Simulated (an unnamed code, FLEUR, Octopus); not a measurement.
**PBEsol band gap of 12 crystals in 3 set-ups**

The same calculation (PBEsol, Γ-centred k mesh with a spacing near 0.25 Å⁻¹, Fermi-Dirac smearing of 0.05 eV, no spin-orbit coupling) was run on each cell with:

- A: Octopus, pseudodojo_pbesol (PseudoDojo 0.4, PBEsol), on a real-space grid
- B: FLEUR, all-electron
- C: unnamed-code LAPW, all-electron LAPW, scalar-relativistic

Gaps hold for the cell as given (a database cell, not always the measured one). They are the smaller of the mesh's gap and, where one was run, the band path's. † marks indirect gaps read on the mesh alone; where an edge lies between its points they come out too high, by up to a few tenths of an eV. Brackets give the space group and the cell's volume in Å³ per atom. Not every cell is the stable form of its formula. Spin polarisation and spin-orbit coupling are off unless named.

```tsv
crystal	A (eV)	B (eV)	C (eV)
BP (F-43m; 11.68)	1.137†	1.138†	1.137†
Li2Se (Fm-3m; 18.05)	2.843†	2.840†	2.841†
SiC (F-43m; 10.35)	?	1.244†	1.244†
GaAs (F-43m; 22.59)	0.441	0.448	0.446
TlI (Pm-3m; 36.99)	1.519†	1.522†	1.520†
Si (Fd-3m; 20.16)	0.518†	0.523†	0.522†
GaP (F-43m; 20.24)	1.518†	1.516†	1.516†
GaN (F-43m; 11.44)	1.704	1.679	1.680
NaCl (Fm-3m; 21.81)	5.040	5.040	5.038
ZnSe (F-43m; 22.76)	?	1.172	1.170
CaO (Fm-3m; 13.89)	3.561†	3.552†	3.552†
BAs (F-43m; 13.63)	?	1.086†	1.087†
```

Problem. Estimate what A gave in the places left open.

Solution. In the rows shown A lies +0.001 eV from the mean of the all-electron results in the median. The runs gave SiC 1.240† eV (-0.004 eV); ZnSe 1.170 eV (-0.001 eV); BAs 1.095† eV (+0.008 eV). The figures use the values as printed, and the reference carries errors of its own.

Wall time of the runs with 2 to 3 atoms in the input: PBEsol single point in the unnamed code (12 runs), 2.3 to 37 s each on 1 to 2 threads. They ran on various AMD EPYC, Arm Neoverse and Intel Xeon processors. The hosts were shared, and the unnamed code was a development build.
